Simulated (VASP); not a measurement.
# GaAs (P6_3mc) in VASP: Born charges and dielectric tensor with PBEsol

Aim: the Born charges and dielectric tensor of GaAs with PBEsol.

Everything below comes from runs of VASP 6.6.1. Logs are shortened: lines on timing, memory, paths and dates and some standing lists are left out, and cuts for length are marked.

### 1 The structure

Symmetry: P6_3mc, No. 186, hexagonal system. Conventional cell: a = 3.991 Å, b = 3.991 Å, c = 6.580 Å, α = 90.00°, β = 90.00°, γ = 120.00°. Ga (site symmetry 3m) is surrounded by 4 As at 2.45 to 2.46 Å. As (site symmetry 3m) is surrounded by 4 Ga at 2.45 to 2.46 Å.

Measurements of this composition are mostly on another form, of space group No. 216.

### 2 Born charges and dielectric tensor, PBEsol

INCAR

```
SYSTEM = GaAs
PREC     = Accurate       ! precision mode
ENCUT    = 600            ! plane-wave cutoff, eV
EDIFF    = 1E-8           ! SCF threshold, eV
ISMEAR   = 0              ! smearing method
SIGMA    = 0.02           ! smearing width, eV
LREAL    = .False.        ! projectors in reciprocal space
LASPH    = .True.         ! aspherical terms in the spheres
NELM     = 100            ! most SCF steps
ALGO     = Normal         ! electronic algorithm
ISIF     = 2              ! what is computed and relaxed
LWAVE    = .False.        ! write WAVECAR
LCHARG   = .False.        ! write CHGCAR
GGA      = PS             ! functional
LEPSILON = .True.         ! dielectric tensor by DFPT
IBRION   = 8              ! ionic algorithm
NSW      = 1              ! ionic steps
```

KPOINTS

```
regular mesh
0
Gamma
  12 12 6
  0 0 0
```

POSCAR

```
GaAs
1.0
    3.9908800000      0.0000000000      0.0000000000
   -1.9954400000      3.4562000000      0.0000000000
    0.0000000000      0.0000000000      6.5797500000
Ga As
2 2
Direct
    0.3333300000      0.6666700000      0.0000100000
    0.6666700000      0.3333300000      0.5000100000
    0.3333300000      0.6666700000      0.3739900000
    0.6666700000      0.3333300000      0.8739900000
```

Potentials or basis: VASP PAW PBE potentials, release 64 (Ga_d, As).

Launch:

```console
cat potpaw_PBE.64/Ga_d/POTCAR potpaw_PBE.64/As/POTCAR > POTCAR
mpirun -np 1 vasp_std > vasp.out
```

OUTCAR:

```text
SYSTEM = GaAs
   PREC = Accurate
   ENCUT = 600
   EDIFF = 1E-8
   ISMEAR = 0
   LREAL = .False.
   LASPH = .True.
   NELM = 100
   ISIF = 2
   GGA = PS
   LEPSILON = .True.
   IBRION = 8
   NSW = 1

 ion  position               nearest neighbor table
   1  0.333  0.667  0.000-   4 2.45   4 2.45   4 2.45   3 2.46
   2  0.667  0.333  0.500-   3 2.45   3 2.45   3 2.45   4 2.46
   3  0.333  0.667  0.374-   2 2.45   2 2.45   2 2.45   1 2.46
   4  0.667  0.333  0.874-   1 2.45   1 2.45   1 2.45   2 2.46

  LATTYP: Found a hexagonal cell.
 ALAT       =     3.9908800000
 C/A-ratio  =     1.6486965281

  Lattice vectors:

 A1 = (   3.9908800000,   0.0000000000,   0.0000000000)
 A2 = (  -1.9954400000,   3.4562000000,   0.0000000000)
 A3 = (   0.0000000000,   0.0000000000,   6.5797500000)

Analysis of symmetry for initial positions (statically):
=====================================================================
 Subroutine PRICEL returns:
 Original cell was already a primitive cell.

 Routine SETGRP: Setting up the symmetry group for a
 hexagonal supercell.

 Subroutine GETGRP returns: Found  4 space group operations
 (whereof  2 operations were pure point group operations)
 out of a pool of 24 trial point group operations.

The static configuration has the point symmetry C_1h.
 The point group associated with its full space group is C_2v.

Analysis of symmetry for dynamics (positions and initial velocities):
=====================================================================
 Subroutine PRICEL returns:
 Original cell was already a primitive cell.

 Routine SETGRP: Setting up the symmetry group for a
 hexagonal supercell.

 Subroutine GETGRP returns: Found  4 space group operations
 (whereof  2 operations were pure point group operations)
 out of a pool of 24 trial point group operations.

The dynamic configuration has the point symmetry C_1h.
 The point group associated with its full space group is C_2v.

 Subroutine INISYM returns: Found  4 space group operations
 (whereof  2 operations are pure point group operations),
 and found     1 'primitive' translations

----------------------------------------------------------------------------------------

                                     Primitive cell

  volume of cell :      90.7563

  direct lattice vectors                    reciprocal lattice vectors
     3.990880000  0.000000000  0.000000000     0.250571303  0.144667554  0.000000000
    -1.995440000  3.456200000  0.000000000     0.000000000  0.289335108  0.000000000
     0.000000000  0.000000000  6.579750000     0.000000000  0.000000000  0.151981458

  length of vectors
     3.990880000  3.990877001  6.579750000     0.289334890  0.289335108  0.151981458

  position of ions in fractional coordinates (direct lattice)
     0.333330000  0.666670000  0.000010000
     0.666670000  0.333330000  0.500010000
     0.333330000  0.666670000  0.373990000
     0.666670000  0.333330000  0.873990000

  ion indices of the primitive-cell ions
   primitive index   ion index
                 1           1
                 2           2
                 3           3
                 4           4

----------------------------------------------------------------------------------------

 KPOINTS: regular mesh

Automatic generation of k-mesh.
 Grid dimensions read from file:
 generate k-points for:   12   12    6

 Generating k-lattice:

[... 760 lines left out ...]

--------------------------------------- Ionic step        2  -------------------------------------------

------------------------ aborting loop because EDIFF is reached ----------------------------------------

--------------------------------------- Ionic step        3  -------------------------------------------

------------------------ aborting loop because EDIFF is reached ----------------------------------------

 PIEZOELECTRIC TENSOR FIELD DIRECTION 3  (e Angst)
 -----------------------------------------------------------------------------
     2.43642  0.00001  0.00000           (  0.02323  0.00000  0.00000)
     0.00001  2.43643  0.00000           (  0.00000  0.02323  0.00000)
     0.00000  0.00000 -5.46499           (  0.00000  0.00000 -0.04110)

 PIEZOELECTRIC TENSOR FIELD DIRECTION 3  (C/m^2)
 -----------------------------------------------------------------------------
     0.43012  0.00000  0.00000
     0.00000  0.43012  0.00000
     0.00000  0.00000 -0.96477

[... ionic steps 4 to 9 ...]

--------------------------------------- Ionic step       10  -------------------------------------------

------------------------ aborting loop because EDIFF is reached ----------------------------------------

[... ionic steps 11 to 11 ...]

--------------------------------------- Ionic step       12  -------------------------------------------

 Free energy of the ion-electron system (eV)
  ---------------------------------------------------
  ---------------------------------------------------
  free energy    TOTEN  =        -0.05496564 eV

  energy without entropy =       -0.05496564

------------------------ aborting loop because EDIFF is reached ----------------------------------------

 INTERNAL STRAIN TENSOR  FOR ION    3  DIRECTION 3   (eV/Angst):
 -----------------------------------------------------------------------------
     4.30896 -0.02733 -0.06832
    -0.02733  4.27740  0.03944
     0.05561 -0.03211 -7.59610

 MACROSCOPIC STATIC DIELECTRIC TENSOR (including local field effects in DFT)
 ------------------------------------------------------
          19.470427    -0.001293     0.000000
          -0.001293    19.468895     0.000000
           0.000000     0.000000    15.995230
 ------------------------------------------------------

 PIEZOELECTRIC TENSOR (including local field effects)  for field in x, y, z        (e  Angst)
          XX          YY          ZZ          XY          YZ          ZX
  --------------------------------------------------------------------------------
  x     0.00000     0.00000     0.00000     0.00000    -0.00076     2.61442
  y     0.00000    -0.00000     0.00000     0.00000     2.61353    -0.00076
  z     2.43642     2.43643    -5.46499     0.00001     0.00000     0.00000

 PIEZOELECTRIC TENSOR (including local field effects)  for field in x, y, z        (C/m^2)
          XX          YY          ZZ          XY          YZ          ZX
  --------------------------------------------------------------------------------
  x     0.00000     0.00000     0.00000     0.00000    -0.00013     0.46154
  y     0.00000    -0.00000     0.00000     0.00000     0.46138    -0.00013
  z     0.43012     0.43012    -0.96477     0.00000     0.00000     0.00000

 BORN EFFECTIVE CHARGES (including local field effects) (in |e|, cummulative output)
 ---------------------------------------------------------------------------------
 ion    1
    1     1.97216    -0.00002     0.00001
    2    -0.00002     1.97213    -0.00001
    3    -0.00004     0.00002     2.21174
 ion    2
    1     1.97216    -0.00002    -0.00001
    2    -0.00002     1.97213     0.00001
    3     0.00004    -0.00002     2.21174
 ion    3
    1    -1.97216     0.00002     0.00000
    2     0.00002    -1.97213    -0.00000
    3    -0.00004     0.00002    -2.21174
 ion    4
    1    -1.97216     0.00002    -0.00000
    2     0.00002    -1.97213     0.00000
    3     0.00004    -0.00002    -2.21174

 INTERNAL STRAIN TENSOR FOR ION    4 for displacements in x,y,z  (eV/Angst):
          X           Y           Z          XY          YZ          ZX
  --------------------------------------------------------------------------------
  x     0.00681    -0.00556     0.00124     6.53479     0.03463     4.87235
  y     6.78666    -6.78737    -0.00072    -0.41834     4.48930    -0.01831
  z     4.30896     4.27740    -7.59610    -0.02733     0.03211     0.06832

 SECOND DERIVATIVES (NOT SYMMETRIZED)
 ------------------------------------
               1X          1Y          1Z          2X          2Y          2Z          3X          3Y          3Z          4X          4Y          4Z
  1X    -8.864992   -0.000476   -0.000385   -0.380875    0.000312   -0.000255    0.594173   -0.001266   -0.000517    8.651694    0.001429    0.001158
  1Y    -0.000476   -8.865524    0.000222    0.000312   -0.380513    0.000147   -0.001266    0.592711    0.000299    0.001429    8.653326   -0.000668
  1Z    -0.001518    0.000876  -10.582259   -0.001072    0.000619    1.534522    0.000336   -0.000194    5.417037    0.002254   -0.001301    3.630700
  2X    -0.380875    0.000312    0.000255   -8.864992   -0.000476    0.000385    8.651694    0.001429   -0.001158    0.594173   -0.001266    0.000517
  2Y     0.000312   -0.380513   -0.000147   -0.000476   -8.865524   -0.000222    0.001429    8.653326    0.000668   -0.001266    0.592711   -0.000299
  2Z     0.001072   -0.000619    1.534522    0.001518   -0.000876  -10.582259   -0.002254    0.001301    3.630700   -0.000336    0.000194    5.417037
  3X     0.590936   -0.000538   -0.000303    8.646835    0.000706   -0.000374   -9.236530   -0.001570    0.001191   -0.001241    0.001402   -0.000515
  3Y    -0.000538    0.590314    0.000175    0.000706    8.647633    0.000216   -0.001570   -9.238324   -0.000688    0.001402    0.000378    0.000297
  3Z    -0.000442    0.000255    5.397043   -0.001126    0.000650    3.668509    0.000719   -0.000415  -11.088140    0.000849   -0.000490    2.022589
  4X     8.646835    0.000706    0.000374    0.590936   -0.000538    0.000303   -0.001241    0.001402    0.000515   -9.236530   -0.001570   -0.001191
  4Y     0.000706    8.647633   -0.000216   -0.000538    0.590314   -0.000175    0.001402    0.000378   -0.000297   -0.001570   -9.238324    0.000688
  4Z     0.001126   -0.000650    3.668509    0.000442   -0.000255    5.397043   -0.000849    0.000490    2.022589   -0.000719    0.000415  -11.088140

 Eigenvectors and eigenvalues of the dynamical matrix
 ----------------------------------------------------

   1 f  =    7.908576 THz    49.691049 2PiTHz  263.801701 cm-1    32.707228 meV
             X         Y         Z           dx          dy          dz
     -0.000020  2.304145  0.000066    -0.263946   -0.435233   -0.000004
      1.995460  1.152055  3.289941    -0.263946   -0.435233    0.000004
     -0.000020  2.304145  2.460761     0.254512    0.419677   -0.000006
      1.995460  1.152055  5.750636     0.254512    0.419677    0.000006
[... 71 lines left out ...]
  12 f/i=    0.004080 THz     0.025635 2PiTHz    0.136091 cm-1     0.016873 meV
             X         Y         Z           dx          dy          dz
     -0.000020  2.304145  0.000066     0.000342   -0.000197    0.491182
      1.995460  1.152055  3.289941    -0.000342    0.000197    0.491182
     -0.000020  2.304145  2.460761    -0.000365    0.000211    0.508665
      1.995460  1.152055  5.750636     0.000365   -0.000211    0.508665

--------------------------------------------------------------------------------------------------------

 MACROSCOPIC STATIC DIELECTRIC TENSOR IONIC CONTRIBUTION
 ------------------------------------------------------
           1.678203    -0.000065    -0.000000
          -0.000065     1.678125    -0.000000
          -0.000000    -0.000000     2.153868
 ------------------------------------------------------

 ELASTIC MODULI CONTR FROM IONIC RELAXATION (kBar)
 Direction    XX          YY          ZZ          XY          YZ          ZX
 --------------------------------------------------------------------------------
 XX        -249.6699    105.9774    127.0935     10.9814      0.0000     -0.0000
 YY         105.9774   -249.5733    126.9338    -10.8987     -0.0000      0.0000
 ZZ         127.0935    126.9338   -224.6171     -0.1381     -0.0000     -0.0000
 XY          10.9814    -10.8987     -0.1381   -165.6036     -0.0000     -0.0000
 YZ           0.0000      0.0000     -0.0000     -0.0000    -76.9117     -0.3686
 ZX          -0.0000      0.0000     -0.0000     -0.0000     -0.3686    -88.9708
 --------------------------------------------------------------------------------

 PIEZOELECTRIC TENSOR IONIC CONTR  for field in x, y, z        (C/m^2)
          XX          YY          ZZ          XY          YZ          ZX
  --------------------------------------------------------------------------------
  x    -0.00000     0.00000    -0.00000    -0.00000    -0.00238    -0.36357
  y     0.00000    -0.00000    -0.00000    -0.00000    -0.33801     0.00097
  z    -0.37023    -0.36995     0.65449     0.00024     0.00000     0.00000
```

It took 79 min on 1 thread of Intel Xeon 6975P-C (Granite Rapids), shared host; peak memory 2.3 GiB.

Results:

```
Band gap on the k mesh                                  : 0.43 eV, direct
Electronic dielectric tensor (diagonal)                 : 19.47, 19.47, 16.00
Born charges (mean of the diagonal)                     : Ga +2.05; As -2.05 e
Highest phonon frequency at Γ, LO-TO splitting left out : 264 cm⁻¹
```

Levels at points of the mesh, in eV from the valence-band top:
```csv
k point,band 15,band 16,band 17,band 18,band 19,band 20,band 21,band 22
"(0.00, 0.00, 0.00)",-1.26,-0.19,0.00,0.00,0.43,0.64,3.43,3.43
"(0.50, 0.00, 0.00)",-4.17,-2.75,-2.47,-1.23,1.22,2.24,3.70,4.50
"(0.50, 0.50, 0.00)",-4.17,-2.75,-2.47,-1.23,1.22,2.24,3.70,4.50
"(0.00, 0.00, 0.50)",-0.72,-0.72,-0.72,-0.72,1.37,1.37,4.25,4.25
"(0.50, 0.00, 0.50)",-2.24,-2.24,-2.12,-2.12,1.20,1.20,2.83,2.83
"(0.50, 0.50, 0.50)",-2.24,-2.24,-2.12,-2.12,1.20,1.20,2.83,2.83
```

Phonon frequencies in cm⁻¹ (negative: imaginary):
| q point | frequencies |
| --- | --- |
| (0.000, 0.000, 0.000) | 0 0 0 55 55 202 232 252 252 261 264 264 |

Electronic dielectric tensor:
```
19.47  0.00  0.00
 0.00 19.47  0.00
 0.00  0.00 16.00
```

Born effective charge tensors (e):
atom 1, Ga
```
1.97 0.00 0.00
0.00 1.97 0.00
0.00 0.00 2.21
```
atom 2, Ga
```
1.97 0.00 0.00
0.00 1.97 0.00
0.00 0.00 2.21
```
atom 3, As
```
-1.97  0.00  0.00
 0.00 -1.97  0.00
 0.00  0.00 -2.21
```
atom 4, As
```
-1.97  0.00  0.00
 0.00 -1.97  0.00
 0.00  0.00 -2.21
```

Caveat: the gap is small at this level, which inflates the dielectric constant. Expect the measured gap to be larger: semilocal functionals such as PBEsol lack the derivative discontinuity.
